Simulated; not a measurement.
**B2W under changes of volume**

One of the cells (8.030 Å³/atom); the others are scaled copies at fixed shape and fractional positions:

```
CELL_PARAMETERS angstrom
3.02000 0.00000 0.00000
-1.51000 2.61540 0.00000
0.00000 0.00000 3.05000
ATOMIC_POSITIONS crystal
W 0.00000 0.00000 0.00000
B 0.66667 0.33333 0.50000
B 0.33333 0.66667 0.50000
```

* Program: an electronic-structure code
* Functional: PBE
* Potentials or basis: built-in PAW
* Cutoff: 420 eV (not typed: the program's choice for these potentials)
* k mesh: 10 × 10 × 9
* Occupations: fermi-dirac, width 0.05 eV
* Spin: no spin polarisation

| volume (Å³/atom) | energy over the lowest point (meV/atom) | pressure (GPa) |
| --- | --- | --- |
| 7.548 | 233.92 | 70.6 |
| 7.709 | 169.35 | 58.5 |
| 7.870 | 116.30 | 47.6 |
| 8.030 | 73.75 | 37.6 |
| 8.191 | 40.74 | 28.5 |
| 8.351 | ? | ? |
| 8.512 | 0.00 | 12.7 |

Question: What does the run at 8.351 Å³/atom give?

Answer: Energy over the lowest point 16.42 meV/atom; pressure 20.2 GPa.

Worked out: A Birch-Murnaghan fit of order 3 (a polynomial in V^(-2/3)) to the other rows has no minimum within the range. It gives 16.43 meV/atom at 8.351 Å³/atom, against the run's 16.42, and -dE/dV = 20.2 GPa, against 20.2.

Energies are extrapolated to zero smearing.

Run times: 7 timed runs behind this (PBE single point; inputs of 3 atoms) needed 0.56 to 0.79 s of wall time each (median 0.63 s), on 2 threads of Intel Xeon 6975P-C (Granite Rapids). Launch command: `dft run input.yaml --threads 2 --pin off --max-ram 5120MiB --backend cpu --events-out ev --progress --plain --runs-dir out`. The hosts were shared, so the times are rough. The program was a development build.
